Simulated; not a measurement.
A plane-wave DFT run (scalar-relativistic PAW potentials unless the input names others): input and command.

```yaml
crystal:
  lattice:
    - [0.0, 2.59112934, 2.59112934]
    - [2.59112934, 0.0, 2.59112934]
    - [2.59112934, 2.59112934, 0.0]
  atoms:
    - { symbol: Sr, position: [0.0, 0.0, 0.0] }
    - { symbol: O, position: [0.5, 0.5, 0.5] }
basis:
  ecutwfc: 420
kpoints:
  mp_grid: { grid: [8, 8, 8] }
hamiltonian:
  xc: pbe
  pseudopotentials: { kind: nc }
scf:
  occupations: { method: gaussian, width: 0.02 }
  max_iter: 80
output:
  forces: true
  eigenvalues: true
  stress: true
magnetization:
  spin_polarized: true
  spin_orbit: true
```

```bash
dft run input.yaml --threads 1 --pin off --max-ram 1331MiB --backend cpu --events-out ev --progress --plain --runs-dir out
```

Q: What is wrong with this input?

A: The program refuses it, because of spin-orbit coupling on scalar files and without noncollinear: true (magnetization: not typed → {"spin_polarized": true, "spin_orbit": true}; hamiltonian.pseudopotentials: not typed → {"kind": "nc"}). Without those keys it is accepted.

Abridged log:
```
Error: 2 input errors — fix all and re-run
  1. inconsistent input (magnetization.spin_orbit, magnetization.noncollinear): true requires noncollinear: true — spin–orbit coupling acts on 2-spinor wavefunctions; set both flags
  2. inconsistent input (magnetization.spin_orbit, hamiltonian.pseudopotentials.kind): true requires a fully-relativistic hamiltonian.pseudopotentials.kind (nc_fr or paw_fr), or kind: all_electron without datasets and paw, which then solves Dirac's equation on LAPW. paw_fr resolves this project's PAW files (source: dft) by j as it reads them
```